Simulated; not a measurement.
**Point defect: Si on a P site in GaP**

These are results of an electronic-structure code, DFT PBE, scalar-relativistic, plane waves, PAW, not measurements. Run with 420 eV cutoff, 2×2×2 k-mesh, shifted by half a step, Gaussian smearing of 0.01 eV, collinear spin in charge 0 alone.

Host crystal, relaxed:

```xyz
4
Lattice="3.8811 0.0000 0.0000 -1.9405 3.3611 0.0000 0.0000 0.0000 6.3938" Properties=species:S:1:pos:R:3 pbc="T T T"
Ga    1.9405    1.1204    3.1966
Ga    0.0000    2.2408   -0.0003
P     1.9405    1.1204    5.5885
P     0.0000    2.2408    2.3916
```

Supercell of 36 atoms, rows in host cell vectors: -1 -2 1; 2 1 1; -1 1 1. Atoms relax at the host's cell from a start displaced at random by 0.05 Å near the defect, so other minima may exist. The cell is small, so energies carry finite-size errors of tenths of an eV. The host's Kohn–Sham gap is 1.29 eV. Atoms are taken from and returned to the elements' standard states. Charged cells are corrected for image charges with the computed static dielectric tensor (mean 12.4) and aligned with the host's potential at far atoms (alignment terms reach 0.16 eV). No band-filling term is added, and the Fermi level counts from the host's valence band top.

Starting moments were lost in some runs.

Defect: Si on a P site set at (0.667, 0.333, 0.874) of the host cell. Before relaxation its nearest neighbours are 3 Ga at 2.38 Å, 1 Ga at 2.39 Å.

```tsv
charge	E_f at the valence band top (eV)	over the neutral state (eV)	moment (μB)	largest move (Å)	atoms near the site
+1	1.98	0.19	0.00	0.06	1 Ga at 2.37 Å, 1 Ga at 2.42 Å, 1 Ga at 2.43 Å, 1 Ga at 2.44 Å
0	1.79	0.00	0.00	0.03	1 Ga at 2.37 Å, 3 Ga at 2.40 Å
-1	1.96	0.17	0.00	0.03	3 Ga at 2.36 Å, 1 Ga at 2.38 Å
```

Among the charges computed the stable one is 0 at the valence band top, changing to -1 at 0.17 eV. In charge +1 the extra carrier would gain by moving to a band edge of the host, so it isn't bound in the gap. In charge +1, 0 the cell has partly filled bands: a level of the defect may be part filled, the carrier may sit in the host's bands, or levels may cross between the k points, so transitions that involve it are doubtful.

Timing: 7 of the runs behind this (inputs of 2 to 36 atoms) took 1.4 s to 4.7 min of wall time each (median 28 s), on 1 to 4 threads of Arm Neoverse V1 or Intel Xeon Platinum 8259CL (Skylake/Cascade Lake), where recorded. Of these: PBE single point, 12 s on 4 threads; PBE relaxation (3 runs), 92 s to 4.7 min each on 4 threads. Launch command of the longest: `dft run input.yaml --threads 4 --pin off --max-ram 10240MiB --backend cpu --events-out ev --progress --plain --runs-dir out`. The times give a sense of scale, and aren't a controlled comparison. Some machines were shared, so the times are rough. The program was a development build.
